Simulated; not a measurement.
**CrPdO2: relaxation of cell and atoms with revPBE+D3(BJ)**

Crystal: CrPdO2.

```
CELL_PARAMETERS angstrom
1.47206 0.84989 6.01940
-1.47206 0.84989 6.01940
0.00000 -1.69978 6.01940
ATOMIC_POSITIONS crystal
Pd 0.00000 0.00000 0.00000
Cr 0.50000 0.50000 0.50000
O 0.11133 0.11133 0.11133
O 0.88867 0.88867 0.88867
```

The cell is a database's computed one.

- Program: an electronic-structure code
- Task: relaxation of cell and atoms
- Functional: revPBE
- Dispersion: D3(BJ)
- Potentials or basis: built-in PAW
- Cutoff: 420 eV (not typed: the program's choice for these potentials)
- k mesh: 10 × 10 × 10
- Occupations: fermi-dirac, width 0.05 eV
- Spin: collinear spin, ferromagnetic start
- Starting moments: [0.0, 3.0, 0.0, 0.0] μB

| Item | Value |
| --- | --- |
| Relaxed volume | 11.25 Å³/atom |
| Relaxed cell | a = 6.268 Å, b = 6.268 Å, c = 6.268 Å, α = 27.08°, β = 27.08°, γ = 27.08° |
| Space group after relaxing (to 0.05 Å) | R-3m (No. 166) |
| Energy gained by relaxing | 0.3 meV/atom |
| Ionic steps | 5 |
| Pressure after relaxing | 0.0 GPa |
| Net moment | 2.81 μB per cell |
| Absolute moment | 2.96 μB per cell |
| Site moments | Pd -0.02; Cr +2.31; O +0.00 μB |

Step by step:
```
step  energy change (eV)  largest force (eV/Å)  volume (Å³)
   1              0.0000                0.1043        45.18
   2             -0.0015                0.0624        45.06
   3             -0.0018                0.0015        45.03
   4             -0.0019                0.0001        45.02
   5             -0.0012                0.0002        45.02
```

Final structure:
```
Pd Cr O
1.0
     1.46753    0.84728    6.03444
    -1.46753    0.84728    6.03444
     0.00000   -1.69456    6.03444
Pd Cr O
1 1 2
Direct
  0.00000 0.00000 0.00000
  0.50000 0.50000 0.50000
  0.11139 0.11139 0.11139
  0.88861 0.88861 0.88861
```

Wall time 50 s on 2 threads of Intel(R) Xeon(R) Platinum 8375C CPU @ 2.90GHz (Ice Lake), on a shared host, peak memory 0.58 GiB.

Caveat: the plane-wave basis is chosen anew once the cell has moved, so the energies of steps on either side of that aren't comparable; the pressure holds a Pulay correction of +0.6 GPa for the finite cutoff; a cell with one magnetic atom can't hold antiferromagnetic order, which such compounds often take; the PAW data sets come from PBE, with cores solved anew for the run's functional, which leaves a small shift of forces and pressure.
